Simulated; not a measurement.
# CoS (P4/nmm): single point with PBE

Aim: the single point of CoS with PBE.

Program: an electronic-structure code. These are calculated values, not measurements. Logs are shortened: lines on timing, memory, paths and dates and some standing lists are left out, and cuts for length are marked.

## (1) Starting point

It takes space group P4/nmm (No. 129, tetragonal). The conventional cell has a = 3.623 Å, b = 3.623 Å, c = 5.013 Å, α = 90.00°, β = 90.00°, γ = 90.00°. Co (site symmetry -4m2) is surrounded by 4 S at 2.16 Å. S (site symmetry 4mm) is surrounded by 4 Co at 2.16 Å.

Measurements of this composition are mostly on another form, of space group No. 194.

## (2) Single point, PBE, collinear spin, ferromagnetic start

File input.yaml:

```yaml
crystal:
  lattice:
    - [3.62337525, 0.0, 0.0]
    - [0.0, 3.62337525, 0.0]
    - [0.0, 0.0, 5.01288594]
  atoms:
    - { symbol: Co, position: [0.5, 0.5, 0.0], spin: 3.5 }
    - { symbol: Co, position: [0.0, 0.0, 0.0], spin: 3.5 }
    - { symbol: S, position: [0.0, 0.5, 0.2349051] }
    - { symbol: S, position: [0.5, 0.0, 0.7650949] }
hamiltonian:
  xc: pbe
  pseudopotentials: { kind: paw }
magnetization:
  spin_polarized: true
kpoints:
  mp_grid: { grid: [7, 7, 6] }
scf:
  occupations: { method: fermi_dirac, width: 0.05 }
output:
  forces: true
  stress: true
  eigenvalues: true
```

Potentials or basis: built-in PAW.

Launch:

```sh
> dft run input.yaml --threads 2 --pin off --max-ram 5120MiB --backend cpu --events-out ev --progress --plain --runs-dir out
```

Standard output:

```text
Warning: where an SCF of this run starts from atoms to list the orders of its open shells, Co (sites 0, 1, from 0) starts with 3.00 μB on its 3d shell, in the place of the 3.50 μB that the deck gives it: its open shells can hold no more by Hund's first rule. To start from spheres of the given moment, type scf.initial_density.shell_occupations: []
Warning: RAYON_NUM_THREADS=2 ignored (pool sized by the plan → 2); use --threads N
Engine: dft, x86_64-unknown-linux-gnu
Pseudopotentials: kind: paw
Pseudopotential: Co, paw, valence charge 17, recommended cutoff 420 eV (normal), Co.paw
Pseudopotential: S, paw, valence charge 6, recommended cutoff 420 eV (normal), S.paw
Functional definition: PBE
  parameter kappa = 0.804
  parameter beta = 0.06672455060314922
  exchange = pbe_x(kappa = kappa, mu = beta*pi^2/3)
  correlation = pbe_c(beta = beta)
Crystal: 4 atoms, lattice volume = 65.813 Å³
Basis set: ecut = 420 eV, 1273 PW (Γ), exchange–correlation on 50×50×72 points (8 copies of the dense FFT grid, shifted against one another)
Bands: 32, of which v1, the nominal top of the filled ones, is band 23 counted from 1 (22 counted from 0)
Symmetry: 16 space group operations
Space group: P4/nmm (ITA 129), of the structure as read, at distance tolerance 4.0e-5 Å
Magnetic group: BNS 129.411 (UNI 1071), of the structure as read, at distance tolerance 4.0e-5 Å
k-points: 40 of 294
Non-local potential: Co, projectors of the file, l = 0: 3, l = 1: 2, l = 2: 3, l = 3: 1
Non-local potential: S, projectors of the file, l = 0: 2, l = 1: 2, l = 2: 2
PAW form: soft (Blöchl's): semilocal exchange-correlation on the pseudo side does not see the compensation charge
PAW one-centre angular grid: Co, 590 points (default); XC on 64 Gauss nodes
PAW one-centre angular grid: S, 110 points (default); XC on 64 Gauss nodes
Initial density: superposition of atomic densities (chi_scale 0.1, normalization cell)
Starting moments: Σ|m| = 7 μB on 2 of 4 sites
Initial wavefunctions: pseudopotential atomic-orbital guess
Functional: x = pbe(κ = 0.804, μ = 0.2195149727645171), c = pbe(β = 0.06672455060314922)
SCF iter   1: F=—  HF=-12056.233483 eV  |F-HF|=—  |Δ(HF+E_count)|=         —  Δρ=1.76e-1 (↑1.76e-1 ↓1.43e-1)  dr2=1.51e0  dr2_m=1.51e1  M=1.706 μB ∫|m|=1.893 μB  β_m=0.30  ethr=3.10e-3  ⟨swp⟩=6.9  Hψ=11625  notcnv=0
Mixer restart at iter 1: flushing history
preconditioner: auto → Kerker (q_TF=auto, 2.570 Å⁻¹)  [metal: Δε(μ)=0.011 eV  Ē_g=9.678 eV  σ=0.050 eV  W_gap=0.06  n_scr=20 (ndim 8)  ℏωp=25.1 eV  f_vac=0.015  D(μ)=3.39/eV (n_scr^D=36)]
spin=Collinear: Kerker preconditioning applied to the charge; magnetization (m = ρ↑ − ρ↓) channel mixes plain (no charge-response kernel on spin).
SCF iter   2: F=—  HF=-12056.055387 eV  |F-HF|=—  |Δ(HF+E_count)|=   1.78e-1  Δρ=1.30e-1 (↑1.16e-1 ↓1.30e-1)  dr2=1.26e0  dr2_m=8.94e0  M=1.469 μB ∫|m|=1.630 μB  β_m=0.65  ethr=3.10e-3  ⟨swp⟩=2.0  Hψ=3636  notcnv=0  defer=100
SCF iter   3: F=—  HF=-12059.198949 eV  |F-HF|=—  |Δ(HF+E_count)|=    3.14e0  Δρ=6.40e-2 (↑6.40e-2 ↓3.02e-2)  dr2=2.40e0  dr2_m=2.01e-1  M=0.964 μB ∫|m|=1.036 μB  β_m=0.56  ethr=2.74e-3  ⟨swp⟩=3.1  Hψ=5784  notcnv=0  defer=161
SCF iter   4: F=—  HF=-12058.200672 eV  |F-HF|=—  |Δ(HF+E_count)|=   9.98e-1  Δρ=1.35e-2 (↑1.35e-2 ↓1.00e-2)  dr2=6.95e-1  dr2_m=5.56e-3  M=0.922 μB ∫|m|=0.972 μB  β_m=0.61  ethr=2.74e-3  ⟨swp⟩=2.3  Hψ=5655  notcnv=0  defer=154
SCF iter   5: F=—  HF=-12058.082101 eV  |F-HF|=—  |Δ(HF+E_count)|=   1.19e-1  Δρ=7.38e-3 (↑7.38e-3 ↓5.25e-3)  dr2=1.02e-1  dr2_m=9.99e-4  M=0.954 μB ∫|m|=0.999 μB  β_m=0.81  ethr=1.51e-3  ⟨swp⟩=2.0  Hψ=3609  notcnv=0  defer=153
SCF iter   6: F=—  HF=-12058.090871 eV  |F-HF|=—  |Δ(HF+E_count)|=   8.77e-3  Δρ=4.37e-3 (↑3.99e-3 ↓4.37e-3)  dr2=3.53e-2  dr2_m=1.06e-4  M=0.950 μB ∫|m|=0.993 μB  β_m=0.90  ethr=2.22e-4  ⟨swp⟩=2.5  Hψ=3878  notcnv=0  defer=151
SCF iter   7: F=—  HF=-12058.092334 eV  |F-HF|=—  |Δ(HF+E_count)|=   1.46e-3  Δρ=1.73e-3 (↑1.66e-3 ↓1.73e-3)  dr2=8.49e-3  dr2_m=7.43e-6  M=0.951 μB ∫|m|=0.994 μB  β_m=0.95  ethr=7.67e-5  ⟨swp⟩=2.0  Hψ=4167  notcnv=0  defer=151
SCF iter   8: F=—  HF=-12058.092546 eV  |F-HF|=—  |Δ(HF+E_count)|=   2.12e-4  Δρ=6.53e-4 (↑5.60e-4 ↓6.53e-4)  dr2=1.01e-3  dr2_m=6.66e-6  M=0.950 μB ∫|m|=0.993 μB  β_m=0.98  ethr=1.85e-5  ⟨swp⟩=1.6  Hψ=2618  notcnv=0  defer=151
SCF iter   9: F=—  HF=-12058.092570 eV  |F-HF|=—  |Δ(HF+E_count)|=   2.35e-5  Δρ=5.76e-5 (↑5.76e-5 ↓5.67e-5)  dr2=9.16e-6  dr2_m=2.11e-7  M=0.950 μB ∫|m|=0.993 μB  β_m=0.99  ethr=2.19e-6  ⟨swp⟩=2.2  Hψ=3222  notcnv=0  defer=151
SCF iter  10: F=—  HF=-12058.092575 eV  |F-HF|=—  |Δ(HF+E_count)|=   5.09e-6  Δρ=1.39e-5 (↑1.27e-5 ↓1.39e-5)  dr2=5.96e-7  dr2_m=3.06e-9  M=0.950 μB ∫|m|=0.993 μB  β_m=0.99  ethr=1.99e-8  ⟨swp⟩=2.0  Hψ=3593  notcnv=0  defer=151
SCF iter  11: F=—  HF=-12058.092575 eV  |F-HF|=—  |Δ(HF+E_count)|=   5.15e-7  Δρ=6.99e-6 (↑6.89e-6 ↓6.99e-6)  dr2=1.29e-7  dr2_m=2.62e-10  M=0.950 μB ∫|m|=0.993 μB  β_m=1.00  ethr=1.29e-9  ⟨swp⟩=2.0  Hψ=3578  notcnv=0  defer=151
SCF iter  12: F=-12058.092575 eV  HF=-12058.092575 eV  |F-HF|=8.54e-9  |Δ(HF+E_count)|=   8.13e-8  Δρ=1.14e-6 (↑1.11e-6 ↓1.14e-6)  dr2=3.86e-9  dr2_m=2.34e-11  M=0.950 μB ∫|m|=0.993 μB  ethr=2.17e-10  ⟨swp⟩=10.6  Hψ=10386  notcnv=0
SCF 1 converged in 12 iterations: F = -12058.092575 eV  dr2 = 3.86e-9
SCF converged after 12 iterations
Magnetization: 0.9497 μB (23.4749 up, 22.5251 down)
Absolute magnetization: 0.9929 μB (∫|ρ↑−ρ↓|, with the PAW one-centre terms)
Spin contamination: 0.0133 ħ² per cell (⟨S²⟩ above its minimum at these occupations)
Per-site moments (μB) at R_I (Å): [(0.4464080808389815, 0.891309500501913), (0.44640808083898104, 0.891309500501913), (0.019486877289948544, 0.891309500501913), (0.019486877289948395, 0.891309500501913)]
Free energy (F): -12058.092575 eV
Harris-Foulkes:  -12058.092575 eV  (|F-HF|=8.54e-9)
Internal energy: -12058.070033 eV  (E = F + TS)
E sigma→0 (E₀):  -12058.081304 eV
Entropy (-TS):   -0.022542 eV (-5.636 meV/atom)
Fermi energy:    10.019202 eV
--- Per-component energies (eV) ---
  E_band       = -771.068921
  E_kinetic    = 1127.532552
  E_local      = -9814.693201  (includes V_loc(G=0)·N_el)
  E_nonlocal   = 972.512585
  E_hartree    = 4262.830637
  E_xc         = -512.969521
  E_vxc        = -586.422693  (∫ρ·V_xc dr)
  E_paw        = -4235.630183  (= ΣΔE_a)
  E_vpaw       = -995.659700  (= ΣTr[D̂ρ^β])
  E_aug_tail   = 0.000192  (compensation charges beyond the density's cutoff)
  E_ewald      = -3857.653094
  E_smearing   = -0.022542  (= −TS)
  E_closure    = -0.000000  (closes the sum)
  Σ components = -12058.092575   (vs F -12058.092575, Δ=0.00e0)
--- Forces (eV/Å), atoms counted from 1 ---
  atom   1  Co     0.00000000     0.00000000    -0.00000000
  atom   2  Co     0.00000000     0.00000000     0.00000000
  atom   3  S      0.00000000     0.00000000     0.40847110
  atom   4  S      0.00000000     0.00000000    -0.40847110
  max |Σ_I F_I| component: 1.11e-16 eV/Å
--- Stress (GPa, compression-positive) ---
        2.865015       0.000000       0.000000
        0.000000       2.865015       0.000000
        0.000000       0.000000       3.479643
  P = ⅓ Tr σ = 3.0699 GPa (30.699 kbar)
--- Band table (eV; the first three rows and the last of 80) ---
  k-point 0 ↑: bands = ["-85.6227", "-85.5957", "-49.1202", "-49.1202", "-48.9981", "-48.9981", "-48.6745", "-48.6458", "-5.5213", "-3.8817", "3.4344", "4.6522", "4.7124", "4.7124", "5.2882", "5.2882", "5.8376", "8.2418", "8.6779", "8.8392", "9.1291", "9.1291", "9.2408", "10.9813", "11.7342", "11.7342", "13.4038", "14.3028", "15.1111", "17.0882", "17.1498", "17.1498"]
  k-point 1 ↑: bands = ["-85.6226", "-85.5957", "-49.1202", "-49.1202", "-48.9981", "-48.9981", "-48.6745", "-48.6457", "-5.4654", "-3.9620", "3.4731", "4.6139", "4.6672", "4.6672", "5.3434", "5.3434", "5.8382", "8.2609", "8.6773", "8.8685", "9.1532", "9.1532", "9.2408", "10.8047", "11.6378", "11.6378", "13.8696", "14.4440", "15.1712", "16.8327", "17.3848", "17.3848"]
  k-point 2 ↑: bands = ["-85.6226", "-85.5958", "-49.1202", "-49.1202", "-48.9981", "-48.9981", "-48.6745", "-48.6458", "-5.3329", "-4.1428", "3.5669", "4.5169", "4.5939", "4.5939", "5.4367", "5.4367", "5.8395", "8.2999", "8.6760", "8.9004", "9.2066", "9.2066", "9.2408", "10.6150", "11.4471", "11.4471", "14.6233", "14.9315", "15.3621", "16.2898", "17.9852", "17.9852"]
  k-point 39 ↓: bands = ["-85.0629", "-85.0616", "-48.5400", "-48.5339", "-48.3929", "-48.3867", "-48.2611", "-48.2596", "-3.9449", "-3.8870", "3.1722", "3.2660", "4.8831", "4.9583", "5.8354", "5.9599", "7.4653", "7.6963", "7.8185", "7.9744", "8.4524", "8.7839", "8.8760", "9.0128", "10.4031", "10.4602", "16.5009", "16.5390", "18.1347", "18.5348", "18.7431", "18.7748"]
```

Run time: 8 s. Hardware: 2 threads of Intel Xeon at 2.70GHz, shared host; peak memory 0.47 GiB.

What came out:

```yaml
Free_energy: -12058.0926 eV
Pressure: 3.1 GPa
Largest_force: 0.408 eV/Å
Band_gap_on_the_k_mesh: none (metal or under the smearing width)
Net_moment: 0.95 μB per cell
Absolute_moment: 0.99 μB per cell
Site_moments: Co +0.45; S +0.02 μB
```

Forces on the atoms (eV/Å):
```
Co   0.000  0.000  0.000
Co   0.000  0.000  0.000
S    0.000  0.000  0.408
S    0.000  0.000 -0.408
```

With open d or f shells a metallic result of PBE can be an artefact of self-interaction; +U or a hybrid may open a gap.
